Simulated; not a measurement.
# BePd (Pm-3m): electronic heat capacity and spin susceptibility from the density of states

These are results of DFT PBE, scalar-relativistic, plane waves, PAW, not measurements.

Cutoff 420 eV; k points 14×14×14 on the computed 2-atom cell (Γ-centred); Gaussian smearing, width 0.10 eV; no spin polarisation.

Relaxed cell: Pm-3m, a = 2.829 Å, b = 2.829 Å, c = 2.829 Å, α = 90.00°, β = 90.00°, γ = 90.00°, 2 atoms in the primitive cell. Whether it is the stable form of this composition wasn't checked.

The density of states at the Fermi level is 1.451 states/eV in the cell of 2 atoms (1 formula unit; both spins, tetrahedra on a 21×21×21 mesh).

Q: What Sommerfeld coefficient and Pauli susceptibility does this give?

A: Per formula unit N(E_F) = 1.451 states/eV. γ = (π²/3) k_B² N(E_F) N_A = 2.357 mJ/(mol K²) per state/eV, so γ = 3.4 mJ/(mol K²), a mole of formula units. χ_P = μ_B² N(E_F) N_A = 3.23×10⁻⁵ emu/mol per state/eV gives 4.7×10⁻⁵ emu/mol. This is the bare band result: a measured γ of the same phase is as a rule larger by a factor 1 + λ from phonons and spin fluctuations, the spin part of χ is larger by the Stoner factor, and a measured χ also holds orbital and core terms. N(E_F) at one energy is sensitive to the mesh where the density of states has sharp peaks.

Cost: a run of the PBE single point behind this (2 atoms in its input) took 17 s (wall time) on one thread of Arm Neoverse V1. The command was `dft run input.yaml --threads 1 --pin off --max-ram 2560MiB --backend cpu --events-out ev --progress --plain --runs-dir out`. The host was shared with other jobs. The program was a development build.
